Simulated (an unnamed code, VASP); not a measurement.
Two plane-wave programs on SiRu

```
Si Ru
1.0
     2.81853    0.00000    0.00000
     0.00000    2.96210    0.00000
     0.00000    0.00000    2.96210
Si Ru
1 1
Direct
  0.50000 0.50000 0.50000
  0.00000 0.00000 0.00000
```

Change from the starting cell: uniaxial strain along a, b, c and atoms relaxed: -4.0 %.

Alike in both runs: functional PBE; k mesh 14 × 14 × 14; occupations gaussian, width 0.1 eV; no spin polarisation.

The unnamed code relaxed the structure, and its values are those at the end. VASP's run is a single point on that final structure, the one shown.

|  | VASP | unnamed code |
| --- | --- | --- |
| version | VASP 6.6.1 | unnamed code |
| potentials or method | VASP PAW PBE potentials, release 64 (Si, Ru_pv) | scalar-relativistic, plane waves, PAW |
| plane-wave cutoff (eV) | 520 | 420 |
| valence electrons in the cell | 18 | 20 |

```csv
,VASP,unnamed code,unnamed code less VASP
gap on the k mesh at the Fermi level (eV),none,none,-
pressure (GPa),6.7,6.7,0.00
```

A gap of «none» marks a metal or a gap that the smearing closes. With one functional, cell and mesh, what is left measures potentials, basis and numerics. The two sets of potentials don't hold the same shells in valence.
